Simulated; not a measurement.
## Equilibrium volume of RbH by functional

```xyz
2
Lattice="0.0000 3.0185 3.0185 3.0185 0.0000 3.0185 3.0185 3.0185 0.0000" Properties=species:S:1:pos:R:3 pbc="T T T"
Rb    0.0000    0.0000    0.0000
H     3.0185    3.0185    3.0185
```

The cell is COD entry 9008709, as deposited and not checked against the literature; nothing was relaxed.

All-electron LAPW, scalar-relativistic.

The runs use a Γ-centred 9×9×9 k mesh, Fermi–Dirac smearing of 0.01 eV, basis error target 1 meV/atom, no spin polarisation.

With PBE, a Birch–Murnaghan fit over five volumes gives V0 = 27.68 Å³/atom, B0 = 11.4 GPa and B0′ = 3.86. At the listed cell (27.50 Å³/atom) the functionals give these pressures:

```json
{"functional": "PBE", "P (GPa)": "0.08"}
{"functional": "LDA", "P (GPa)": "-1.47"}
{"functional": "PBEsol", "P (GPa)": "-0.62"}
{"functional": "r²SCAN", "P (GPa)": "-0.19"}
```

Problem. Taking the stiffness at this cell, B = B0 + B0′P = 11.7 GPa, to hold for all functionals, estimate each one's zero-pressure volume for this shape.

Solution. Murnaghan's form from the cell, V0 = V (1 − B0′P/B)^(−1/B0′), gives PBEsol 26.21, r²SCAN 27.07 Å³/atom, against 27.68 for PBE; in length, PBEsol -1.8 %, r²SCAN -0.7 % from PBE. Each functional's own stiffness differs, by 20 to 30 % at times, and the shifts of volume are uncertain by as much. LDA lies too far from zero pressure for this estimate.

Problem. A second PBEsol run at V/V(cell) = 0.96 gives -0.18 GPa. Use both PBEsol points to improve its estimate.

Solution. The mean modulus over that step is −ΔP/Δln V = 11 GPa. A Murnaghan curve with the same B0′ through both points has B0 = 12 GPa and V0 = 26.02 Å³/atom, which replaces the first estimate of 26.21.

Problem. A second r²SCAN run at V/V(cell) = 0.96 gives 0.31 GPa. Use both r²SCAN points to improve its estimate.

Solution. The mean modulus over that step is −ΔP/Δln V = 12 GPa. A Murnaghan curve with the same B0′ through both points has B0 = 12 GPa and V0 = 27.06 Å³/atom, which confirms the first estimate of 27.07.

Run times: 10 timed runs behind this (inputs of 2 atoms) took 1.7 to 4.5 s of wall time each (median 2.8 s), on one thread of Arm Neoverse V1 or Intel Xeon Platinum 8488C (Sapphire Rapids). Launch command: `dft run input.yaml --threads 1 --pin off --max-ram 2048MiB --backend cpu --events-out ev --progress --plain --runs-dir out`. The hosts were shared, so the times are rough. The program was a development build.
